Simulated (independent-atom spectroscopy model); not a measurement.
**Data sheet for NaBi from an independent-atom model**

Density 6.826 g/cm³ (from a DFT-relaxed cell); formula mass 232 g/mol; mass fractions Na 9.9 %, Bi 90.1 %.

**Photoelectron survey.** Peak areas are calculated for a homogeneous solid (computed cross sections, dipole angular factors, TPP-2M paths, tabulated binding energies of the elements, no chemical shifts). The TPP-2M gap parameter is set to 0, which shortens the paths if the solid is an insulator. Listed are full shells bound by more than 14 eV, with kinetic energy above 150 eV and area above 1 % of the strongest (a doublet is listed only if both partners pass the cuts on binding and kinetic energy, and then whole if its stronger partner passes 1 %); Auger lines and the 2s levels of N, O and F are left out, and shallow levels are bands in real solids.

Conditions: photon energy 1486.7 eV, 60° between source and analyser.

```
binding energy (eV)  assignment  relative intensity
               23.8    Bi 5d5/2                14.0
               26.9    Bi 5d3/2                 9.8
               30.5       Na 2p                 1.5
               63.5       Na 2s                 3.4
               92.6    Bi 5p3/2                11.0
              119.0    Bi 5p1/2                 4.2
              157.0    Bi 4f7/2               100.0
              159.3       Bi 5s                 4.3
              162.3    Bi 4f5/2                78.3
              440.1    Bi 4d5/2                82.3
              464.0    Bi 4d3/2                54.4
              678.8    Bi 4p3/2                33.3
              805.2    Bi 4p1/2                 9.4
              939.0       Bi 4s                 7.9
             1070.8       Na 1s                28.5
```

**Electron mean free paths.** Computed with TPP-2M (inelastic) and free-atom Dirac partial waves (elastic, transport); the effective attenuation length for overlayers is L = λ(1 − 0.738 ω) with albedo ω = λ/(λ + λ_tr). The TPP-2M gap parameter is set to 0, which shortens the paths if the solid is an insulator. Both formulas are extrapolated above 2 keV.

TPP-2M valence count per formula unit: 6; free-electron plasmon energy 12.1 eV.

```tsv
energy (eV)	inelastic λ (nm)	elastic (nm)	transport (nm)	albedo	attenuation length (nm)
473	1.50	0.925	4.26	0.261	1.21
500	1.56	0.959	4.35	0.264	1.26
571	1.72	1.04	4.72	0.267	1.38
1000	2.60	1.43	6.96	0.272	2.08
1200	2.99	1.57	8.27	0.265	2.40
2000	4.46	2.07	13.9	0.243	3.66
3000	6.18	2.59	22.4	0.217	5.19
5000	9.40	3.47	43.0	0.179	8.16
```

**Core-loss edges.** Simulated for a thin specimen: atoms × partial cross section (first Born approximation, Dirac-Hartree-Slater continuum), single scattering, no white lines or giant resonances. Listed are K, p, d and f edges from 35 to 3200 eV; where a pair is split by more than 0.35 of the window only the lower edge is given, and overlap of windows is ignored.

Conditions: 80 keV beam, collection semi-angle 50 mrad, window 100 eV.

| edge (eV) | assignment | relative intensity | cross section (b) |
| --- | --- | --- | --- |
| 93 | Bi O2,3 | 100.0 | 82100 |
| 157 | Bi N6,7 | 32.0 | 26300 |
| 440 | Bi N4,5 | 5.2 | 4280 |
| 679 | Bi N3 | 1.3 | 1070 |
| 1071 | Na K | 0.84 | 691 |
| 2580 | Bi M5 | 0.32 | 263 |
| 3177 | Bi M3 | 0.063 | 51.5 |

**X-ray fluorescence.** Simulated primary fluorescence of a thick homogeneous sample (Sherman equation, xraylib cascade cross sections); no secondary enhancement or detector response. Only a fixed set of main lines is modelled (Kα, Kβ; from Sc Lℓ, Lη, Lα, Lβ1-4,6,15, Lγ1-3; from Gd Mα and Mβ, which are rough), and Siegbahn partners within 80 eV are merged at their weighted mean. Lines under 1 keV or 0.3 % are left out.

Conditions: 17.479 keV photons, incidence 45°, take-off 45° from the surface.

```
energy (keV)  assignment  relative intensity  depth (μm)
       2.422    Bi Mα1,2                 3.6         1.0
       2.525       Bi Mβ                 2.2         1.1
       9.419       Bi Lℓ                 5.0         4.0
      10.731      Bi Lα2                11.2         4.8
      10.839      Bi Lα1               100.0         4.8
      11.712       Bi Lη                 1.9         5.3
      12.480      Bi Lβ6                 1.7         5.6
      12.691      Bi Lβ4                 6.0         5.7
      12.976   Bi Lβ2,15                26.0         5.8
      13.024      Bi Lβ1                76.5         5.8
      13.211      Bi Lβ3                 6.7         5.9
      15.248      Bi Lγ1                13.1         4.8
      15.582      Bi Lγ2                 1.4         5.0
      15.709      Bi Lγ3                 1.6         5.0
```

The depth is the 1/e sampling depth of each line in this geometry.
